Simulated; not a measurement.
Density of states of a ZrAu3 cell (a packing that fell into a crystal (Pmmm at 0.1 Å)), per eV and atom, broadened by Gaussian smearing of width 0.1 eV and averaged over bins of 0.4 eV, from 8 eV under the Fermi level at most up to where the solved bands end.

Level of theory: DFT PBEsol, scalar-relativistic, plane waves, PAW.

Plane waves to 420 eV, a k mesh through Γ of 5×5×6 on the computed 8-atom cell and Gaussian smearing (0.10 eV); no spin polarisation.

```
CELL_PARAMETERS angstrom
6.18303 0.02560 -0.00609
-0.02841 4.83527 0.18651
0.00285 0.20471 4.83968
ATOMIC_POSITIONS crystal
Zr 0.59958 0.31265 0.98945
Zr 0.59983 0.81310 0.48788
Au 0.34544 0.81222 0.98676
Au 0.10062 0.31378 0.99100
Au 0.85423 0.31323 0.49053
Au 0.10032 0.81244 0.48681
Au 0.85415 0.81242 0.98717
Au 0.34547 0.31330 0.49033
```

```csv
E − E_F (eV),total,Au 5d,Zr 4d,Au 6s,Zr 5s
-7.85,0.146,0.016,0.005,0.110,0.011
-7.45,0.217,0.056,0.010,0.130,0.016
-7.05,0.669,0.362,0.043,0.218,0.037
-6.65,1.417,1.002,0.075,0.276,0.048
-6.25,1.771,1.511,0.092,0.128,0.026
-5.85,2.274,2.068,0.100,0.044,0.041
-5.45,1.864,1.684,0.092,0.041,0.028
-5.05,1.945,1.726,0.118,0.061,0.019
-4.65,2.208,1.930,0.123,0.095,0.029
-4.25,1.550,1.382,0.065,0.050,0.026
-3.85,1.339,1.241,0.039,0.029,0.014
-3.45,2.278,2.118,0.067,0.043,0.027
-3.05,1.493,1.351,0.056,0.045,0.025
-2.65,0.979,0.759,0.083,0.097,0.021
-2.25,0.604,0.288,0.143,0.120,0.021
-1.85,0.346,0.113,0.089,0.099,0.014
-1.45,0.386,0.116,0.105,0.113,0.009
-1.05,0.340,0.084,0.122,0.089,0.011
-0.65,0.386,0.073,0.159,0.072,0.015
-0.25,0.525,0.082,0.301,0.041,0.022
0.15,0.714,0.104,0.468,0.030,0.018
0.55,0.626,0.091,0.411,0.029,0.017
0.95,0.495,0.065,0.323,0.034,0.013
1.35,0.564,0.065,0.365,0.044,0.013
1.75,0.838,0.091,0.553,0.073,0.032
```

The columns after the total are the largest Löwdin projections on the valence shells of the potentials, so they needn't add up, and the weight of a shell that a potential lacks goes to other orbitals. The cell has no gap on the mesh.

The relaxation stopped before its thresholds.

The k mesh is coarse. Spin-orbit coupling is left out, which matters for the bands of heavy elements.

Cost: 2 runs of about 4.8 core-minutes in all (earlier runs that led there not counted), on Intel Xeon Platinum 8375C (Ice Lake) (shared hosts).